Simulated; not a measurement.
# ZrS (Fm-3m): a series of runs

Runs on ZrS. Level: PBE. Tasks: single point.

All numbers are computed with an electronic-structure code; they aren't measurements. Logs are shortened: lines on timing, memory, paths and dates and some standing lists are left out, and cuts for length are marked.

**1. The crystal as given**

It takes space group Fm-3m (No. 225, cubic). The conventional cell has a = 5.250 Å, b = 5.250 Å, c = 5.250 Å, α = 90.00°, β = 90.00°, γ = 90.00°. Zr (site symmetry m-3m) is surrounded by 6 S at 2.62 Å. Around S (site symmetry m-3m) lie 6 Zr at 2.62 Å.

**2. Single point, PBE**

input.yaml reads:

```yaml
crystal:
  lattice:
    - [0.0, 2.625, 2.625]
    - [2.625, 0.0, 2.625]
    - [2.625, 2.625, 0.0]
  atoms:
    - { symbol: Zr, position: [0.0, 0.0, 0.0] }
    - { symbol: S, position: [0.5, 0.5, 0.5] }
kpoints:
  mp_grid: { grid: [9, 9, 9] }
scf:
  occupations: { method: gaussian, width: 0.019 }
hamiltonian:
  xc: pbe
  pseudopotentials: { kind: all_electron, lapw: { basis_error: 0.001 } }
output:
  forces: true
  stress: true
  eigenvalues: true
```

Potentials or basis: all-electron LAPW, scalar-relativistic.

Started as:

```sh
dft run input.yaml --threads 1 --pin off --max-ram 3072MiB --backend cpu --events-out ev --progress --plain --runs-dir out
```

What it wrote:

```text
Warning: RAYON_NUM_THREADS=1 ignored (pool sized by the plan → 1); use --threads N
LAPW: plane waves up to 7.455 Å⁻¹, error target 1.0e-3 eV per atom; small_component_spin mean_spin; S in spheres of 1.184 Å, 14 of its electrons in bands, Dirac shells []; Zr in spheres of 1.441 Å, 28 of its electrons in bands, Dirac shells [] (how accurate: hamiltonian.pseudopotentials.lapw.basis_error, Limitations)
Engine: dft, aarch64-unknown-linux-gnu
Pseudopotentials: kind: all_electron
Pseudopotential: Zr, LAPW, valence charge 28, lapw/all_electron/scalar/gaussian/Zr, Koelling and Harmon's equation, gaussian nucleus
Pseudopotential: S, LAPW, valence charge 14, lapw/all_electron/scalar/gaussian/S, Koelling and Harmon's equation, gaussian nucleus
Functional definition: PBE
  parameter kappa = 0.804
  parameter beta = 0.06672455060314922
  exchange = pbe_x(kappa = kappa, mu = beta*pi^2/3)
  correlation = pbe_c(beta = beta)
Crystal: 2 atoms, lattice volume = 36.176 Å³
Basis set: ecut = 211.75731412048106 eV, 259 PW (Γ), exchange–correlation at level 2
Bands: 26, of which v1, the nominal top of the filled ones, is band 21 counted from 1 (20 counted from 0)
Symmetry: 48 space group operations
Space group: Fm-3m (ITA 225), of the structure as read, at distance tolerance 3.3e-5 Å
k-points: 35 of 729
Non-local potential: Zr, projectors of the file, none
Non-local potential: S, projectors of the file, none
Initial density: superposition of atomic densities (chi_scale 0.1, normalization cell, long waves kept (reshape's long-wave potential 0.00 eV rms))
Initial wavefunctions: plane waves of lowest kinetic energy (no species holds an atomic orbital)
Functional: x = pbe(κ = 0.804, μ = 0.2195149727645171), c = pbe(β = 0.06672455060314922)
iter 1 solved again at ethr=1.04e-3 eV; its pass at ethr=1.00e-1 eV (dr2=4.39e-1 eV) is discarded
SCF iter   1: F=—  HF=-108792.714684 eV  |F-HF|=—  |Δ(HF+E_count)|=         —  Δρ=2.60e-2  dr2=4.40e-1  ethr=1.04e-3  ⟨swp⟩=2.0  Hψ=5799  notcnv=0
preconditioner: auto → none  [insulator: Δε(μ)=0.118 eV  Ē_g=9.657 eV  σ=0.019 eV  W_gap=0.67  n_scr=14 (ndim 8)  ℏωp=19.5 eV  f_vac=0.000  D(μ)=3.57/eV (n_scr^D=58)  ε∞_Penn≈5.1]
iter 2 solved again at ethr=4.87e-5 eV; its pass at ethr=1.04e-3 eV (dr2=2.05e-2 eV) is discarded
SCF iter   2: F=—  HF=-108792.589363 eV  |F-HF|=—  |Δ(HF+E_count)|=   1.25e-1  Δρ=7.14e-3  dr2=2.05e-2  ethr=4.87e-5  ⟨swp⟩=2.0  Hψ=4920  notcnv=0
SCF iter   3: F=—  HF=-108792.564162 eV  |F-HF|=—  |Δ(HF+E_count)|=   2.52e-2  Δρ=3.75e-3  dr2=6.84e-3  ethr=4.87e-5  ⟨swp⟩=2.8  Hψ=2957  notcnv=0
SCF iter   4: F=—  HF=-108792.564796 eV  |F-HF|=—  |Δ(HF+E_count)|=         —  Δρ=3.88e-4  dr2=4.38e-5  ethr=1.63e-5  ⟨swp⟩=2.0  Hψ=2739  notcnv=0
the basis was enlarged: its passes take 240.8 KiB over the memory plan, 1 of 1 planned eigensolver slots
SCF iter   5: F=—  HF=-108792.564828 eV  |F-HF|=—  |Δ(HF+E_count)|=   3.19e-5  Δρ=4.02e-5  dr2=3.84e-7  ethr=1.04e-7  ⟨swp⟩=2.5  Hψ=2758  notcnv=0
SCF iter   6: F=-108792.564829 eV  HF=-108792.564829 eV  |F-HF|=6.21e-9  |Δ(HF+E_count)|=   9.27e-7  Δρ=6.02e-6  dr2=8.68e-9  ethr=9.14e-10  ⟨swp⟩=3.0  Hψ=2841  notcnv=0
SCF 1 converged in 6 iterations: F = -108792.564829 eV  dr2 = 8.68e-9
SCF converged after 6 iterations
Free energy (F): -108792.564829 eV
Harris-Foulkes:  -108792.564829 eV  (|F-HF|=6.21e-9)
Internal energy: -108792.564185 eV  (E = F + TS)
E sigma→0 (E₀):  -108792.564507 eV
Entropy (-TS):   -0.000643 eV (-0.322 meV/atom)
Fermi energy:    16.185464 eV
--- Per-component energies (eV) ---
  E_band       = -4560.859022
  E_kinetic    = 112060.244066
  E_xc         = -3811.369525
  E_electrostatic = -217041.438726  (all electrons and nuclei)
  E_smearing   = -0.000643  (= −TS)
  E_closure    = 0.000000  (closes the sum)
  E_atoms      = -108778.393982  (free atoms, spherical and without spin; not in F)
  Σ components = -108792.564829   (vs F -108792.564829, Δ=0.00e0)
  Basis errors (estimates in eV, not in F): energy 3.5e-4 per atom: plane waves 3.0e-4 (1.7e-4 summed), levels above the bands 0.0e0, relativity 8.6e-8, radial functions 4.6e-5, core shells 2.9e-7; eigenvalues (radial functions only) 2.0e-6; not estimated: angular momenta, meshes, grids; target (lapw.basis_error) 1.0e-3; muffin-tin radii S 1.184 Å, Zr 1.441 Å
--- Forces (eV/Å), atoms counted from 1 ---
  atom   1  Zr    -0.00000000     0.00000000    -0.00000000
  atom   2  S      0.00000000     0.00000000    -0.00000000
  max |Σ_I F_I| component: 6.57e-31 eV/Å
--- Stress (GPa, compression-positive) ---
       -1.664023       0.000000       0.000000
        0.000000      -1.664023       0.000000
        0.000000       0.000000      -1.664023
  P = ⅓ Tr σ = -1.6640 GPa (-16.640 kbar)
--- Band table (eV; the first three rows and the last of 35) ---
  k-point 0: bands = ["-296.7009", "-296.7009", "-296.7009", "-191.2094", "-153.8614", "-153.8614", "-153.8494", "-153.8494", "-153.8494", "-135.9830", "-135.9830", "-135.9830", "-33.8002", "-11.7666", "-11.7666", "-11.7666", "0.3489", "12.6598", "12.6598", "12.6598", "14.8669", "14.8669", "14.8669", "15.5366", "15.5366", "18.0702"]
  k-point 1: bands = ["-296.7009", "-296.7009", "-296.7009", "-191.2094", "-153.8614", "-153.8614", "-153.8494", "-153.8494", "-153.8494", "-135.9830", "-135.9830", "-135.9830", "-33.7972", "-11.8084", "-11.7702", "-11.7702", "0.5022", "11.8194", "12.1199", "12.1199", "15.1252", "15.1252", "15.1627", "16.2977", "16.2977", "18.7533"]
  k-point 2: bands = ["-296.7009", "-296.7009", "-296.7009", "-191.2094", "-153.8614", "-153.8614", "-153.8494", "-153.8494", "-153.8494", "-135.9830", "-135.9830", "-135.9830", "-33.7896", "-11.9119", "-11.7792", "-11.7792", "0.9131", "10.3656", "11.2721", "11.2721", "15.6022", "15.7565", "15.7565", "17.8975", "17.8975", "20.0918"]
  k-point 34: bands = ["-296.7009", "-296.7009", "-296.7009", "-191.2094", "-153.8614", "-153.8614", "-153.8494", "-153.8494", "-153.8494", "-135.9830", "-135.9830", "-135.9830", "-33.7669", "-11.9789", "-11.9363", "-11.8751", "1.4998", "9.8138", "10.3872", "10.4087", "15.7865", "16.7199", "17.9996", "18.5261", "18.8421", "23.0331"]
```

It took 6.2 s on 1 thread of Arm Neoverse V1, shared host; peak memory 0.27 GiB.

What came out:

```yaml
Free_energy: -108792.5648 eV
Pressure: -1.7 GPa
Band_gap_on_the_k_mesh: none (metal or under the smearing width)
```

**3. Single point, PBE**

input.yaml: that of step 2 with these lines changed.

```diff
@@ -11,3 +11,3 @@
 scf:
-  occupations: { method: gaussian, width: 0.019 }
+  occupations: { method: gaussian, width: 0.018 }
 hamiltonian:
```

Potentials or basis: all-electron LAPW, scalar-relativistic.

Started as:

```sh
dft run input.yaml --threads 1 --pin off --max-ram 3072MiB --backend cpu --events-out ev --progress --plain --runs-dir out
```

Run time: 6.3 s. Hardware: 1 thread of Arm Neoverse V1, shared host; peak memory 0.27 GiB.

The run converged. Its results:

```
Free energy            : -108792.5648 eV
Pressure               : -1.7 GPa
Band gap on the k mesh : none (metal or under the smearing width)
```

Levels at points of the mesh, in eV from the Fermi level:
| k point | band 18 | band 19 | band 20 | band 21 | band 22 | band 23 | band 24 | band 25 |
| --- | --- | --- | --- | --- | --- | --- | --- | --- |
| (0.00, 0.00, 0.00) | -3.53 | -3.53 | -3.53 | -1.32 | -1.32 | -1.32 | -0.65 | -0.65 |
